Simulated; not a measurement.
Method: DFT PBE, scalar-relativistic, plane waves, PAW. Cutoff 420 eV, Γ-centred meshes of about 0.25 Å⁻¹ or finer for metals and 0.3 Å⁻¹ for insulators (2π included), Gaussian smearing. No spin polarisation. Cell and atoms relax within the symmetry of the start, first on a coarse mesh.

One candidate of a structure search for TaSi2 was a cell proposed by chemical analogy (Fddd), with a guessed size:

```xyz
6
Lattice="0.0000 4.2150 4.3650 2.4450 0.0000 4.3650 2.4450 4.2150 0.0000" Properties=species:S:1:pos:R:3 pbc="T T T"
Ta    2.4450    4.2150    4.3650
Ta    3.6675    6.3225    6.5475
Si    2.4450    7.0517    4.3650
Si    1.2225    3.4858    2.1825
Si    1.2225    0.7292    2.1825
Si    2.4450    1.3783    4.3650
```

Q: Where does the relaxation end?

A: It goes from Fddd at 15.0 Å³/atom to Fddd at 14.8 Å³/atom. Conventional cell: a = 4.799 Å, b = 8.537 Å, c = 8.661 Å. Ta is surrounded by 8 Si at 2.62–2.72 Å, 2 Si at 2.98 Å and 4 Ta at 3.27 Å; Si is surrounded by 3 Si at 2.51–2.57 Å, 4 Ta at 2.62–2.72 Å, 2 Si at 2.94 Å, 1 Ta at 2.98 Å and 4 Si at 3.27 Å.

```
Ta Si
1.0
     0.00000    4.26858    4.33040
     2.39972    0.00000    4.33040
     2.39972    4.26858    0.00000
Ta Si
2 4
Direct
  0.50000 0.50000 0.50000
  0.75000 0.75000 0.75000
  0.84954 0.15046 0.84954
  0.40046 0.09954 0.40046
  0.09954 0.40046 0.09954
  0.15046 0.84954 0.15046
```

Q: How far does this end lie above the lowest TaSi2 cell of the search, and what is that cell?

A: It lies 30 meV/atom above the lowest cell, into which a cell as deposited in COD also relaxes. Space group P6_222 (No. 180), hexagonal, a = 4.806 Å, c = 6.597 Å. Around Ta lie 10 Si at 2.62–2.84 Å and 4 Ta at 3.26 Å; around Si lie 3 Si at 2.57–2.65 Å, 5 Ta at 2.62–2.84 Å, 2 Si at 2.84 Å, 2 Si at 3.18 Å and 2 Si at 3.34 Å. Counting Si atoms around Ta (those within 1.25 times the shortest such distance or 1.15 times the sum of covalent radii; a plus sign parts nearer from farther groups), the guess's end has Ta 8+2 and the lowest cell has Ta 10. The guess's end holds Si–Si bonds in all directions (shortest 2.51 Å); in the lowest cell the shortest Si–Si distance is 2.57 Å, near bonding range too. The lowest cell has 14.7 Å³/atom and no gap on its mesh; the guess's end has none either. The guess's end came back after random moves of its atoms, so it may be a metastable form.

For metals, differences of a few meV/atom aren't resolved. Spin–orbit coupling, which can matter for Ta, is left out. Forms with larger cells weren't tried and may lie lower. Some candidate types were left out of the draw beforehand, so a known form may be missing.

Cost: 5 of the runs behind this (PBE cell relaxation; inputs of 6 to 9 atoms) took 7.9 to 27 s of wall time each (median 19 s), on one thread of AMD EPYC 9R45 (Zen 5). Launch command: `dft run input.yaml --threads 1 --pin off --max-ram 2560MiB --backend cpu --events-out ev --progress --plain --runs-dir out`. The hosts were shared with other jobs. The program was a development build.
